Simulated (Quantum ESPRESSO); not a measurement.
The system is HgI2.

```xyz
6
Lattice="2.3668 -3.7041 0.0000 2.3668 3.7041 0.0000 0.0000 0.0000 13.9430" Properties=species:S:1:pos:R:3 pbc="T T T"
Hg    2.3668    1.1750    7.0259
Hg    2.3668   -1.1750    0.0544
I     2.3668   -0.6897    5.1742
I     2.3668    0.6897   12.1457
I     2.3668    3.0418    8.8789
I     2.3668   -3.0418    1.9074
```

Base run:

| Quantity | Value |
| --- | --- |
| Program | Quantum ESPRESSO 7.5 |
| Functional | PBE |
| Potentials or basis | SSSP 1.3 efficiency PBE |
| Cutoff | 816 eV |
| Density cutoff | 5987 eV |
| k mesh | 7 × 7 × 2 |
| Occupations | fermi-dirac, width 0.05 eV |
| Spin | no spin polarisation |

Its results: band gap on the k mesh 2.06 eV, indirect (least direct gap 2.24 eV); pressure 1.8 GPa; largest force 0.372 eV/Å.

Q: The run is repeated on the same cell with these changes: functional from PBE to LDA; potentials or basis from SSSP 1.3 efficiency PBE to GBRV 1.5 LDA; cutoff from 816 eV to 612 eV; density cutoff from 5987 eV to 4898 eV; valence electrons from 68 to 52. What comes out?

A: Band gap on the k mesh 1.95 eV, indirect (least direct gap 2.08 eV); pressure -1.4 GPa; largest force 0.105 eV/Å.

Caveats: spin-orbit coupling is left out, which moves the levels of the heavy elements; an odd mesh through Γ misses points on the zone boundary, where band edges often lie (some runs); this functional lacks dispersion, which binds the layers, so the pressure and a relaxed spacing across them are unreliable (some runs); some levels on the path didn't converge (some runs).

Wall times with 6 atoms in the input: PBE single point, 1.9 min; LDA band structure, 2.8 min. They ran on 2 MPI ranks of AMD EPYC 9R45 (Zen 5). Each time covers all that its run computed. The hosts were shared with other jobs, which can slow a run.
